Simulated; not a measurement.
Relax this structure to zero stress and force, keeping its symmetry:

```xyz
6
Lattice="-3.3222 3.3222 2.7064 3.3222 -3.3222 2.7064 3.3222 3.3222 -2.7064" Properties=species:S:1:pos:R:3 pbc="T T T"
Mn    0.0000    0.0000    4.0596
Mn    0.0000    0.0000    1.3532
Sn    4.4183    1.0961    0.0000
Sn    2.2260    1.0961    2.7064
Sn   -1.0961    2.2260    2.7064
Sn    1.0961    2.2260    0.0000
```

Theory: DFT PBE+D3(BJ), scalar-relativistic, plane waves, PAW.

Plane waves to 420 eV, a k mesh through Γ of 8×8×8 on the computed 6-atom cell and Gaussian smearing (0.10 eV); collinear spin from starting moments 2.73 2.73 0 0 0 0 μB.

**Question.** What does it relax to?

**Answer.** The volume goes down by 0.90 Å³/atom to 19.01 Å³/atom, and the energy falls by 10.2 meV/atom. The cell ends with a moment of 4.19 μB (only this magnetic start was tried). Final structure:
```cif
data_structure
_symmetry_space_group_name_H-M 'P 1'
_symmetry_Int_Tables_number 1
_cell_length_a 5.3383
_cell_length_b 5.3383
_cell_length_c 5.3383
_cell_angle_alpha 104.461
_cell_angle_beta 104.461
_cell_angle_gamma 120.037
_cell_volume 114.07
loop_
_atom_site_label
_atom_site_type_symbol
_atom_site_fract_x
_atom_site_fract_y
_atom_site_fract_z
_atom_site_occupancy
Mn1 Mn 0.75000 0.75000 0.00000 1
Mn2 Mn 0.25000 0.25000 0.00000 1
Sn1 Sn 0.16399 0.66399 0.82799 1
Sn2 Sn 0.66399 0.83601 0.50000 1
Sn3 Sn 0.83601 0.33601 0.17201 1
Sn4 Sn 0.33601 0.16399 0.50000 1
```

Only parallel moments were tried here.

Cost: 1 run of about 6.1 core-minutes, on Arm Neoverse V1 (shared hosts).